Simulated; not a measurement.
The cell is COD entry 9009107, as deposited and not checked against the literature; nothing was relaxed. Its inner coordinates are ideal values, not refined ones.

MgBr2: DFT, PBE, PAW with the program's default frozen-core files, scalar-relativistic.

```yaml
crystal:
  lattice:
    - [3.8100013907, 0.0, 0.0]
    - [-1.9050006953, 3.2995579928, 0.0]
    - [0.0, 0.0, 6.26]
  atoms:
    - { symbol: Mg, position: [0.0, 0.0, 0.0] }
    - { symbol: Br, position: [0.3333333333, 0.6666666667, 0.25] }
    - { symbol: Br, position: [0.6666666667, 0.3333333333, 0.75] }
kpoints:
  mp_grid: { grid: [9, 9, 5] }
  band_path:
    path:
      - [0.0, 0.0, 0.0]
      - [0.5, 0.0, 0.0]
      - [0.3333333333, 0.3333333333, 0.0]
      - [0.0, 0.0, 0.0]
      - [0.0, 0.0, 0.5]
      - [0.5, 0.0, 0.5]
      - [0.3333333333, 0.3333333333, 0.5]
      - [0.0, 0.0, 0.5]
      - [0.5, 0.0, 0.5]
    npoints: 8
scf:
  occupations: { method: fermi_dirac, width: 0.01 }
hamiltonian:
  xc: pbe
  pseudopotentials: { kind: paw }
output:
  forces: true
  stress: true
  eigenvalues: true
  efg: { contact_densities: true }
  populations: true
  bader: true
  dos: { projected: true, de: 0.2, e_range: [-14, 8] }
```

Output:

```
Engine: dft
Pseudopotentials: kind: paw
Pseudopotential: Mg, paw, valence charge 10, recommended cutoff 420 eV (normal)
Pseudopotential: Br, paw, valence charge 7, recommended cutoff 420 eV (normal)
Functional definition: PBE
  parameter kappa = 0.804
  parameter beta = 0.06672455060314922
  exchange = pbe_x(kappa = kappa, mu = beta*pi^2/3)
  correlation = pbe_c(beta = beta)
Crystal: 3 atoms, lattice volume = 78.696 Å³
Basis set: ecut = 420 eV, 1521 PW (Γ), exchange–correlation on 54×54×90 points (8 copies of the dense FFT grid, shifted against one another)
Bands: 16, of which v1, the nominal top of the filled ones, is band 12 counted from 1 (11 counted from 0)
Symmetry: 12 space group operations
Space group: P-3m1 (ITA 164), of the structure as read, at distance tolerance 4.3e-5 Å
k-points: 50 of 405
Non-local potential: Mg, projectors of the file, l = 0: 3, l = 1: 2, l = 2: 1
Non-local potential: Br, projectors of the file, l = 0: 2, l = 1: 2, l = 2: 2
PAW form: soft (Blöchl's): semilocal exchange-correlation on the pseudo side does not see the compensation charge
PAW one-centre angular grid: Mg, 110 points (default); XC on 64 Gauss nodes
PAW one-centre angular grid: Br, 110 points (default); XC on 64 Gauss nodes
Initial density: superposition of atomic densities (neutral atoms: chi_scale 0, normalization atom), corrected by the library's trained network
Initial wavefunctions: pseudopotential atomic-orbital guess
Functional: x = pbe(κ = 0.804, μ = 0.2195149727645171), c = pbe(β = 0.06672455060314922)
SCF iter   1: F=—  HF=-7494.618312 eV  |F-HF|=—  |Δ(HF+E_count)|=         —  Δρ=4.98e-4  dr2=1.25e-4  ethr=1.77e-3  ⟨swp⟩=8.1  Hψ=4794  notcnv=0
preconditioner: auto → Resta (q_TF=auto, 2.238 Å⁻¹)  ε∞=3.0  [insulator: Δε(μ)=4.266 eV  Ē_g=11.799 eV  σ=0.010 eV  W_gap=1.00  n_scr=22 (ndim 8)  ℏωp=16.7 eV  f_vac=0.025  D(μ)=0.00/eV (n_scr^D=0)  ε∞_Penn≈3.0]
SCF iter   2: F=—  HF=-7494.618198 eV  |F-HF|=—  |Δ(HF+E_count)|=   1.14e-4  Δρ=3.40e-4  dr2=7.67e-5  ethr=5.20e-7  ⟨swp⟩=3.1  Hψ=2525  notcnv=0
SCF iter   3: F=—  HF=-7494.618226 eV  |F-HF|=—  |Δ(HF+E_count)|=   2.79e-5  Δρ=9.99e-5  dr2=3.46e-6  ethr=3.20e-7  ⟨swp⟩=2.0  Hψ=1273  notcnv=0
SCF iter   4: F=—  HF=-7494.618234 eV  |F-HF|=—  |Δ(HF+E_count)|=   8.51e-6  Δρ=2.92e-5  dr2=4.12e-7  ethr=1.44e-8  ⟨swp⟩=2.0  Hψ=1200  notcnv=0
SCF iter   5: F=—  HF=-7494.618235 eV  |F-HF|=—  |Δ(HF+E_count)|=   5.88e-7  Δρ=1.45e-5  dr2=1.45e-7  ethr=1.72e-9  ⟨swp⟩=2.0  Hψ=1323  notcnv=0
SCF iter   6: F=-7494.618235 eV  HF=-7494.618235 eV  |F-HF|=2.90e-8  |Δ(HF+E_count)|=   2.32e-8  Δρ=7.44e-6  dr2=4.29e-8  ethr=4.17e-10  ⟨swp⟩=4.8  Hψ=2688  notcnv=0
SCF 1 converged in 6 iterations: F = -7494.618235 eV  dr2 = 4.29e-8
  greatest PAW one-centre occupation: 1.000 electrons in one spin orbital (limit 2), on the Mg atom at site 0 (counted from 0), in its partial waves of l = 0
NSCF: frozen V_eff on 65 k-points
SCF converged after 6 iterations
Free energy (F): -7494.618235 eV
Harris-Foulkes:  -7494.618235 eV  (|F-HF|=2.90e-8)
Internal energy: -7494.618235 eV  (E = F + TS)
E sigma→0 (E₀):  -7494.618235 eV
Fermi energy:    5.004613 eV
--- Per-component energies (eV) ---
  E_band       = -398.518788
  E_kinetic    = 343.760163
  E_local      = -2330.529770  (includes V_loc(G=0)·N_el)
  E_nonlocal   = 236.092325
  E_hartree    = 825.031002
  E_xc         = -558.696368
  E_vxc        = -245.480030  (∫ρ·V_xc dr)
  E_paw        = -4786.303519  (= ΣΔE_a)
  E_vpaw       = -52.425012  (= ΣTr[D̂ρ^β])
  E_aug_tail   = -0.000008  (compensation charges beyond the density's cutoff)
  E_ewald      = -1223.972060
  E_smearing   = -0.000000  (= −TS)
  E_closure    = -0.000000  (closes the sum)
  Σ components = -7494.618235   (vs F -7494.618235, Δ=0.00e0)
--- Forces (eV/Å), atoms counted from 1 ---
  atom   1  Mg    -0.00000000     0.00000000     0.00000000
  atom   2  Br    -0.00000000     0.00000000    -0.34412480
  atom   3  Br     0.00000000    -0.00000000     0.34412480
  max |Σ_I F_I| component: 1.85e-17 eV/Å
--- Stress (GPa, compression-positive) ---
        1.157747       0.000000       0.000000
        0.000000       1.157747       0.000000
        0.000000       0.000000       0.076862
  P = ⅓ Tr σ = 0.7975 GPa (7.975 kbar)
--- PAW observables at the nuclei: V_zz in 10²¹ V/m², potentials from the cell's mean, atoms counted from 1 ---
  atom   1  Mg V_zz =    -0.012626   η = 0.0000   by run symmetry: allowed
            electrostatic potential = -1098.917890 V   contact ρ = 7796.528707 e/Å³
  atom   2  Br V_zz =    -0.776269   η = 0.0000   by run symmetry: allowed
            electrostatic potential = -4906.060341 V   contact ρ = 293240.824086 e/Å³
  atom   3  Br V_zz =    -0.776269   η = 0.0000   by run symmetry: allowed
            electrostatic potential = -4906.060341 V   contact ρ = 293240.824086 e/Å³
--- Band table (eV; the first three rows and the last of 50) ---
  k-point 0: bands = ["-71.5562", "-38.3103", "-38.3103", "-38.3067", "-10.9506", "-10.3090", "-0.6436", "2.4293", "2.4293", "2.8162", "2.8162", "2.8693", "7.1392", "8.8944", "11.8963", "11.8963"]
  k-point 1: bands = ["-71.5562", "-38.3103", "-38.3103", "-38.3067", "-10.9046", "-10.3675", "-0.4284", "2.4136", "2.4588", "2.4588", "2.7849", "2.7849", "7.5763", "8.9195", "11.8143", "11.8143"]
  k-point 2: bands = ["-71.5562", "-38.3103", "-38.3103", "-38.3067", "-10.7973", "-10.4948", "0.0893", "1.5850", "2.5252", "2.5252", "2.7156", "2.7156", "8.3049", "8.9020", "11.7097", "11.7097"]
  k-point 49: bands = ["-71.5561", "-38.3124", "-38.3124", "-38.3061", "-10.1581", "-10.1581", "0.0017", "0.2118", "0.2118", "0.7929", "2.2789", "2.2789", "9.2448", "10.1299", "10.1299", "12.3014"]
--- Löwdin populations: 3 sites ---
  site symbol       q [e]
     0     Mg      8.5978
     1     Br      7.6064
     2     Br      7.6064
  spilling = 0.007897 (of n_electrons = 24.000000)
--- Bader charges: 3 sites ---
  site symbol  charge [e]  shift [e]
     0     Mg      1.6694     0.0006
     1     Br     -0.8347     0.0003
     2     Br     -0.8347     0.0003
  estimated error of the sums over rays = 1.4e-4 e
```

populations.tsv:

```
# site	symbol	l	j	q
# orbitals = lowdin
# n_electrons = 24.000000
# spilling = 0.007897
0	Mg	0_2S	-	1.999091
0	Mg	0_3S	-	0.598713
0	Mg	1_2P	-	5.999961
1	Br	0_4S	-	1.939646
1	Br	1_4P	-	5.666711
2	Br	0_4S	-	1.939646
2	Br	1_4P	-	5.666711
```

bader_charges.tsv:

```
# site	symbol	x_ang	y_ang	z_ang	partial_charge_e	electrons	volume_ang3	relative_density_drop	shared_charge_e	partial_wave_shift_e
# quadrature_error_electrons = 1.4e-4
0	Mg	0.0000	0.0000	0.0000	1.66937	10.33063	6.22	-	1.66937	0.00055
1	Br	0.0000	2.1997	1.5650	-0.83469	35.83469	36.21	-	-0.83469	0.00028
2	Br	1.9050	1.0999	4.6950	-0.83468	35.83468	36.21	-	-0.83468	0.00028
```

The run behind this (3 atoms in its input) took 21 s (wall time) on one thread (processor not recorded). The program was a development build.
